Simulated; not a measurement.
A run of the program:

Contents of input.yaml:

```yaml
crystal:
  lattice:
    - [2.988, 0.0, 0.0]
    - [0.0, 2.988, 0.0]
    - [0.0, 0.0, 2.988]
  atoms:
    - { symbol: Pd, position: [0.5, 0.5, 0.5] }
    - { symbol: Cu, position: [0.0, 0.0, 0.0] }
hamiltonian:
  xc: pbesol
  pseudopotentials: { kind: paw }
  dispersion: d3bjatm
kpoints:
  mp_grid: { grid: [9, 9, 9] }
scf:
  occupations: { method: fermi_dirac, width: 0.05 }
output:
  forces: true
  stress: true
  eigenvalues: true
relax:
  f_tol: 0.01
  max_steps: 40
  cell: { stress_tol: 0.05 }
```

Potentials or basis: built-in PAW.

The run is started by

```sh
$ dft run input.yaml --threads 2 --pin off --max-ram 5632MiB --backend cpu --events-out ev --progress --plain --runs-dir out
```

Hardware: 2 threads of Intel(R) Xeon(R) 6975P-C (Granite Rapids), with other jobs on the host.

**Question.** How long does it take, and how much memory?

**Answer.** It took 2.6 s on 2 threads of Intel(R) Xeon(R) 6975P-C (Granite Rapids), on a shared host, peak memory 0.35 GiB. Counts: scf iterations 24, plane waves 485, k points 35, bands 23, ion steps 4.
